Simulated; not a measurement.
Input, command and steps of a relaxation.

```yaml
crystal:
  lattice:
    - [3.4148007565, 0.0, 0.0]
    - [0.0, 3.4148007565, 0.0]
    - [0.0, 0.0, 10.2276314463]
  atoms:
    - { symbol: Ge, position: [0.0, 0.0, 0.5] }
    - { symbol: Ge, position: [0.5, 0.5, 0.0] }
    - { symbol: S, position: [0.0, 0.5, 0.8625303505] }
    - { symbol: S, position: [0.0, 0.5, 0.3625303505] }
    - { symbol: S, position: [0.5, 0.0, 0.6374696495] }
    - { symbol: S, position: [0.5, 0.0, 0.1374696495] }
basis:
  ecutwfc: 420
kpoints:
  mp_grid: { grid: [8, 8, 4] }
hamiltonian:
  xc: pbesol
  dispersion: d3bj
scf:
  occupations: { method: gaussian, width: 0.02 }
output:
  forces: true
  stress: true
  eigenvalues: true
relax:
  adjacent_minimum: "off"
  f_tol: 0.01
  max_steps: 30
  cell: { stress_tol: 0.1, fix: [volume] }
```

```bash
dft run input.yaml --threads 1 --pin off --max-ram 2560MiB --backend cpu --events-out ev --progress --plain --runs-dir out
```

Method: DFT PBEsol+D3(BJ), scalar-relativistic, plane waves, PAW.

The volume is held at 0.97 times that of the relaxed cell.

Of 4 frames 3 are shown, positions in Å and forces in eV/Å; the SCF threshold varies from step to step. Steps run on the plane waves of an earlier cell, with a Pulay correction in the pressure. The basis is chosen afresh for the last frame, the zero of the energies, and at times for earlier ones too; energy and pressure step there, also at an unchanged geometry.

```xyz
6
Lattice="3.4148 0.0000 0.0000 0.0000 3.4148 0.0000 0.0000 0.0000 10.2276" Properties=species:S:1:pos:R:3:forces:R:3 pbc="T T T" step=1 free_energy_over_end_meV_per_atom=2.92 pressure_GPa=2.76
Ge    0.0000    0.0000    5.1138    0.0000    0.0000    0.0000
Ge    1.7074    1.7074    0.0000    0.0000    0.0000    0.0000
S     0.0000    1.7074    8.8216    0.0000    0.0000   -0.3181
S     0.0000    1.7074    3.7078    0.0000    0.0000   -0.3181
S     1.7074    0.0000    6.5198    0.0000    0.0000    0.3181
S     1.7074    0.0000    1.4060    0.0000    0.0000    0.3181
6
Lattice="3.4262 0.0000 0.0000 0.0000 3.4262 0.0000 0.0000 0.0000 10.1597" Properties=species:S:1:pos:R:3:forces:R:3 pbc="T T T" step=2 free_energy_over_end_meV_per_atom=0.18 pressure_GPa=1.53
Ge    0.0000    0.0000    5.0799    0.0000    0.0000    0.0000
Ge    1.7131    1.7131    0.0000    0.0000    0.0000    0.0000
S     0.0000    1.7131    8.7394    0.0000    0.0000   -0.0423
S     0.0000    1.7131    3.6595    0.0000    0.0000   -0.0423
S     1.7131    0.0000    6.5002    0.0000    0.0000    0.0423
S     1.7131    0.0000    1.4203    0.0000    0.0000    0.0423
6
Lattice="3.4359 0.0000 0.0000 0.0000 3.4359 0.0000 0.0000 0.0000 10.1025" Properties=species:S:1:pos:R:3:forces:R:3 pbc="T T T" step=4 free_energy_over_end_meV_per_atom=0.00 pressure_GPa=1.24
Ge    0.0000    0.0000    5.0513    0.0000    0.0000    0.0000
Ge    1.7179    1.7179    0.0000    0.0000    0.0000    0.0000
S     0.0000    1.7179    8.6830    0.0000    0.0000   -0.0070
S     0.0000    1.7179    3.6318    0.0000    0.0000   -0.0070
S     1.7179    0.0000    6.4707    0.0000    0.0000    0.0070
S     1.7179    0.0000    1.4195    0.0000    0.0000    0.0070
```

It took 40 s on 1 thread of Arm Neoverse V1, on a shared host, peak memory 0.44 GiB.